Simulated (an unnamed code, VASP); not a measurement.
# PbO in two plane-wave programs

Aim: how closely do two programs agree when they are given the same cell, functional and k mesh? The cell is taken from a series of runs on this material, whose earlier steps may have relaxed, scaled, displaced or heated it; both programs get it as it stands.

Program: the unnamed code. Level of theory: plane waves, with VASP 6.6.1 beside it; HSE06. Results are calculated unless marked as measured.

## Step 1: Set-up

The structure is orthorhombic, space group Pca2_1 (No. 29). Conventional cell: a = 5.791 Å, b = 5.705 Å, c = 5.452 Å, α = 90.00°, β = 90.00°, γ = 90.00°. Pb has 3 O at 2.25 to 2.26 Å nearest. Nearest to O lie 3 Pb at 2.25 to 2.26 Å. Farther neighbours and most contacts between anions are not listed.

## Step 2: VASP: single point, HSE06

With cell and atoms fixed, the geometry can't cause a difference; cores, projectors, grids and the points listed under the comparison can.

Lines of VASP's logs that name or quote its potential files are left out.

The run reads the wave functions of an earlier VASP run, which isn't shown here.

Contents of INCAR:

```
SYSTEM = PbO
PREC = Accurate
ENCUT = 520
EDIFF = 1E-06
NELM = 100
ISMEAR = 0
SIGMA = 0.01
LREAL = .FALSE.
ALGO = Normal
LHFCALC = .TRUE.
AEXX = 0.25
GGA = PE
HFSCREEN = 0.208
LASPH = .TRUE.
NBANDS = 49
PRECFOCK = Fast
LORBIT = 11
LWAVE = .FALSE.
LCHARG = .FALSE.
NCORE = 8
ISIF = 2
```

Contents of POSCAR:

```
PbO
1.0
    0.0000000000      0.0000000000      5.4517000000
    5.7907900000      0.0000000000      0.0000000000
    0.0000000000      5.7051200000      0.0000000000
Pb O
4 4
Direct
    0.7524840000      0.4740810000      0.2689263714
    0.7524840000      0.9740810000      0.7310736286
    0.2524840000      0.5259190000      0.7310736286
    0.2524840000      0.0259190000      0.2689263714
    0.8670500000      0.1156670000      0.3794147489
    0.8670500000      0.6156670000      0.6205852511
    0.3670500000      0.3843330000      0.3794147489
    0.3670500000      0.8843330000      0.6205852511
```

Contents of KPOINTS:

```
Automatic mesh
0
Gamma
2 2 2
0 0 0
```

Potentials, in the order of the species: Pb_d and O (PBE family, release 64).

The run is started by

```
mpirun -np 8 vasp_std
```

Numbers of over 12 decimals in the logs are rounded to 6 here.

The log of the run:

```text
[banner, memory and clock lines left out]
running    8 mpi-ranks, on    1 nodes
 distrk:  each k-point on    8 cores,    1 groups
 distr:  one band on    8 cores,    1 groups

 POSCAR found type information on POSCAR PbO
 POSCAR found :  2 types and       8 ions
|                                                                             |
|           W    W    AA    RRRRR   N    N  II  N    N   GGGG   !!!           |
|           W    W   A  A   R    R  NN   N  II  NN   N  G    G  !!!           |
|           W    W  A    A  R    R  N N  N  II  N N  N  G       !!!           |
|           W WW W  AAAAAA  RRRRR   N  N N  II  N  N N  G  GGG   !            |
|           WW  WW  A    A  R   R   N   NN  II  N   NN  G    G                |
|           W    W  A    A  R    R  N    N  II  N    N   GGGG   !!!           |
|                                                                             |
|     For optimal performance we recommend to set                             |
|       NCORE = 2 up to number-of-cores-per-socket                            |
|     NCORE specifies how many cores store one orbital (NPAR=cpu/NCORE).      |
|     This setting can greatly improve the performance of VASP for DFT.       |
|     The default, NCORE=1 might be grossly inefficient on modern             |
|     multi-core architectures or massively parallel machines. Do your        |
|     Unfortunately you need to use the default for GW and RPA                |
|     calculations (for HF NCORE is supported but not extensively tested      |
|     yet).                                                                   |
|                                                                             |

 LDA part: xc-table for (Slater+PW92), standard interpolation
 found WAVECAR, reading the header
 POSCAR, INCAR and KPOINTS ok, starting setup
 FFT: planning ... GRIDC
 FFT: planning ... GRID_SOFT
 FFT: planning ... GRID
 reading WAVECAR
 the WAVECAR file was read successfully
 initial charge from wavefunction
 entering main loop
       N       E                     dE             d eps       ncg     rms          rms(c)
DAV:   1    -0.528237164551E+02   -0.52824E+02   -0.16681E+00   872   0.116E+01    0.119E+00
DAV:   2    -0.528419188114E+02   -0.18202E-01   -0.29651E-01  1011   0.253E+00    0.724E-01
DAV:   3    -0.528392040341E+02    0.27148E-02   -0.53343E-02  1231   0.123E+00    0.507E-01
DAV:   4    -0.528380411615E+02    0.11629E-02   -0.40257E-03  1074   0.553E-01    0.304E-01
DAV:   5    -0.528372579785E+02    0.78318E-03   -0.20511E-03  1145   0.305E-01    0.138E-01
DAV:   6    -0.528371383339E+02    0.11964E-03   -0.26969E-04  1034   0.116E-01    0.782E-02
DAV:   7    -0.528370840661E+02    0.54268E-04   -0.71540E-05  1173   0.687E-02    0.488E-02
DAV:   8    -0.528370822792E+02    0.17869E-05   -0.32016E-05  1005   0.324E-02    0.308E-02
DAV:   9    -0.528370828371E+02   -0.55794E-06   -0.59887E-06   892   0.195E-02
   1 F= -.52837083E+02 E0= -.52837083E+02  d E =-.662351E-57
```

Hardware: 8 MPI ranks of AMD EPYC 7R43 (Zen 3), shared host.

From OUTCAR (step 2):

```text
ion  position               nearest neighbor table
   1  0.752  0.474  0.269-   7 2.25   6 2.26   5 2.26   4 3.76   4 3.76   3 3.80   3 3.80   2 3.92
                             2 3.92   3 4.12   3 4.12
   2  0.752  0.974  0.731-   8 2.25   5 2.26   6 2.26   3 3.76   3 3.76   4 3.80   4 3.80   1 3.92
                             1 3.92   4 4.12   4 4.12
   3  0.252  0.526  0.731-   6 2.25   7 2.26   8 2.26   2 3.76   2 3.76   1 3.80   1 3.80   4 3.92
                             4 3.92   1 4.12   1 4.12
   4  0.252  0.026  0.269-   5 2.25   8 2.26   7 2.26   1 3.76   1 3.76   2 3.80   2 3.80   3 3.92
                             3 3.92   2 4.12   2 4.12
   5  0.867  0.116  0.379-   4 2.25   2 2.26   1 2.26
   6  0.867  0.616  0.621-   3 2.25   1 2.26   2 2.26
   7  0.367  0.384  0.379-   1 2.25   3 2.26   4 2.26
   8  0.367  0.884  0.621-   2 2.25   4 2.26   3 2.26

  LATTYP: Found a simple orthorhombic cell.
 ALAT       =     5.4517000000
 B/A-ratio  =     1.0464845828
 C/A-ratio  =     1.0621989471

 Subroutine GETGRP returns: Found  4 space group operations
 (whereof  1 operations were pure point group operations)

The static configuration has the point symmetry C_1 .
 The point group associated with its full space group is C_2v.

 Found      8 irreducible k-points:

   k-points           NKPTS =      8   k-points in BZ     NKDIM =      8   number of bands    NBANDS=     49

   dimension x,y,z NGX =    42 NGY =   48 NGZ =   42
   dimension x,y,z NGXF=    84 NGYF=   96 NGZF=   84

   ENCUT  =  520.0 eV  38.22 Ry    6.18 a.u.  10.14 10.77 10.61*2*pi/ulx,y,z

   NELECT =      80.0000    total number of electrons

 k-points in reciprocal lattice and weights: Automatic mesh
   0.00000000  0.00000000  0.00000000       0.125
   0.50000000  0.00000000  0.00000000       0.125
   0.00000000  0.50000000  0.00000000       0.125
   0.50000000  0.50000000  0.00000000       0.125
   0.00000000  0.00000000  0.50000000       0.125
   0.50000000  0.00000000  0.50000000       0.125
   0.00000000  0.50000000  0.50000000       0.125
   0.50000000  0.50000000  0.50000000       0.125

  exchange ACFDT corr.  =         0.00000000  see jH, gK, PRB 81, 115126

 average (electrostatic) potential at core
       1 -86.7801       2 -86.7801       3 -86.7801       4 -86.7801       5 -64.1927
       6 -64.1925       7 -64.1927       8 -64.1927

 E-fermi :   2.9864

 k-point     1 :       0.0000    0.0000    0.0000
  band No.  band energies     occupation
    ...
     36       0.7923      2.00000
     37       1.4194      2.00000
     38       1.5845      2.00000
     39       2.0717      2.00000
     40       2.8749      2.00000
     41       6.4887      0.00000
     42       6.7741      0.00000
     43       7.2944      0.00000
     44       8.4987      0.00000
     45       9.5846      0.00000
    ...

 k-point     2 :       0.5000    0.0000    0.0000
  band No.  band energies     occupation
    ...
     36       0.9276      2.00000
     37       1.0688      2.00000
     38       1.0688      2.00000
     39       2.1105      2.00000
     40       2.1105      2.00000
     41       7.2619      0.00000
     42       7.2619      0.00000
     43       8.1909      0.00000
     44       8.1909      0.00000
     45       8.5099      0.00000
    ...

 k-point     3 :       0.0000    0.5000    0.0000
  band No.  band energies     occupation
    ...
     36       1.1589      2.00000
     37       1.4421      2.00000
     38       1.4421      2.00000
     39       2.2139      2.00000
     40       2.2139      2.00000
     41       7.8319      0.00000
     42       7.8319      0.00000
     43       7.9756      0.00000
     44       7.9756      0.00000
     45       8.5209      0.00000
    ...

  Total       -3.7012967     -2.4064455     -3.5939459      0.0000000      0.0000000      0.0000000
  in kB      -32.9253144    -21.4068154    -31.9703628      0.0000000      0.0000000      0.0000000
  external PRESSURE =     -28.7674975 kB  Pullay stress =       0.0000000 kB

  energy-cutoff  :      520.00
  volume of cell :      180.11
      direct lattice vectors                 reciprocal lattice vectors
     0.000000000  0.000000000  5.451700000     0.000000000  0.000000000  0.183429022
     5.790790000  0.000000000  0.000000000     0.172688010  0.000000000  0.000000000
     0.000000000  5.705120000  0.000000000     0.000000000  0.175281151  0.000000000

 POSITION                                       TOTAL-FORCE (eV/Angst)
 -----------------------------------------------------------------------------------
      2.74530      1.53426      4.10232        -0.235918      0.574848     -0.064661
      5.64070      4.17086      4.10232        -0.235918     -0.574848     -0.064661
      3.04549      4.17086      1.37647         0.235918     -0.574848     -0.064661
      0.15009      1.53426      1.37647         0.235918      0.574848     -0.064661
      0.66980      2.16461      4.72690         0.104698      0.147167      0.064661
      3.56520      3.54051      4.72690         0.104698     -0.147167      0.064661
      2.22559      2.16461      2.00105        -0.104698      0.147167      0.064661
      5.12099      3.54051      2.00105        -0.104698     -0.147167      0.064661
 -----------------------------------------------------------------------------------
    total drift:                                0.000121      0.000018      0.003613

  FREE ENERGIE OF THE ION-ELECTRON SYSTEM (eV)
  ---------------------------------------------------
  free  energy   TOTEN  =       -52.8370828371 eV

  energy  without entropy=      -52.8370828371  energy(sigma->0) =      -52.83708284

 total charge
# of ion       s       p       d       tot
------------------------------------------
    1        1.405   0.600   9.876  11.881
    2        1.405   0.600   9.876  11.881
    3        1.405   0.600   9.876  11.881
    4        1.405   0.600   9.876  11.881
    5        1.576   3.406   0.000   4.982
    6        1.576   3.406   0.000   4.982
    7        1.576   3.406   0.000   4.982
    8        1.576   3.406   0.000   4.982
--------------------------------------------------
tot         11.926  16.023  39.502  67.452

[... 3 further parts left out ...]
```

The run ends at a pressure of -2.88 GPa, with forces up to 0.62 eV/Å.

[end of part 1 of 2]

[Lines on the potential files, build, host, timing and source positions are cut from VASP's logs without a mark.]

[Logs are printed without paths, hosts, clocks, repeated set-up lines and the standing remarks that a program may print on its own settings, such as how far it seeks lower states.]

[Hosts, paths, dates, database ids (printed as entryN), source tags and the programs' standing remarks are cut or masked in the printed files.]

[VASP runs that did not converge can be left out without a line of their own.]
